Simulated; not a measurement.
# Te2W as a strained film

These are results of DFT PBE+D3(BJ), scalar-relativistic, plane waves, PAW, not measurements. Run with 420 eV cutoff, 9×9×2 k-mesh, Gaussian smearing of 0.02 eV, no spin polarisation.

The relaxed crystal:

```xyz
6
Lattice="3.5000 0.0000 0.0000 -1.7500 3.0311 0.0000 0.0000 0.0000 13.7449" Properties=species:S:1:pos:R:3 pbc="T T T"
Te    0.0000    2.0207    5.2618
Te    1.7500    1.0104    8.4831
Te    1.7500    1.0104   12.1343
Te    0.0000    2.0207    1.6106
W     0.0000    2.0207   10.3087
W     1.7500    1.0104    3.4362
```

The a-b plane is strained alike in both directions, as on a substrate, while c and the atoms relax within the symmetry that the strain leaves. Stress is positive in compression; energies are free energies at the smearing used, per atom.

Spin–orbit coupling is left out, which can shift energies with elements as heavy as these.

```csv
strain (%),c (Å),σ in plane (GPa),ΔE (meV/atom)
-3.0,13.9279,5.45,23.48
-2.0,13.8661,3.48,10.16
-1.0,13.8020,1.66,2.47
+0.0,13.7449,-0.01,0.00
+1.0,13.6812,-1.55,2.39
+2.0,13.6210,-2.98,9.35
+3.0,13.5634,-4.32,20.60
```

Get the biaxial modulus twice, from the stresses and from the energies of the innermost pair.

From stress: M = −Δσ/Δε = (1.66 − (-1.55)) / 0.020 = 161 GPa. Two in-plane directions each store σε/2, so the energy density is Mε²: M = (mean ΔE)/(V ε²) = 2.43 meV / (24.303 Å³ × 0.010²) × 0.16022 GPa Å³/meV = 160 GPa. The two agree.

How well does Mε², with M from the stresses, predict the outermost points?

21.9 meV predicted against 23.5 computed at -3.0 %; 21.9 meV predicted against 20.6 computed at +3.0 %. Compression costs more than stretching, the usual sign of bonds that stiffen as they shorten.

How does c respond, and up to what thickness can a film with 1 % or 2 % misfit stay coherent on a thick substrate?

c answers with ε_c = −0.44 ε. In an isotropic solid that ratio is 2ν/(1 − ν), so ν = r/(2 + r) = 0.18. A film of thickness h stores Mε²h per area, 16.1 mJ/m² per nm at 1 %. The Matthews–Blakeslee balance for pure edge misfit dislocations, h = b/(8πf(1 + ν)) × (ln(h/b) + 1), with b taken as the in-plane vector a = 3.50 Å, solved by iteration, gives 4.1 nm at f = 1 % and 1.4 nm at 2 %. This is an isotropic estimate in which the moduli cancel; the real Burgers vector, glide system, anisotropy and slow kinetics can shift it by a factor of a few, mostly upward.

This form isn't the usual stable structure of the compound.

Cost: 14 of the runs behind this (inputs of 6 atoms) took 5 to 38 s of wall time each (median 26 s), on one thread of Intel Xeon 6975P-C (Granite Rapids). Of these: PBE+D3(BJ) single point, 5 s; PBE+D3(BJ) cell relaxation (6 runs), 26 to 38 s each. Launch command: `dft run input.yaml --threads 1 --pin off --max-ram 2560MiB --backend cpu --events-out ev --progress --plain --runs-dir out`. Each time covers all that its run computed. The hosts were shared, and the program was a development build.
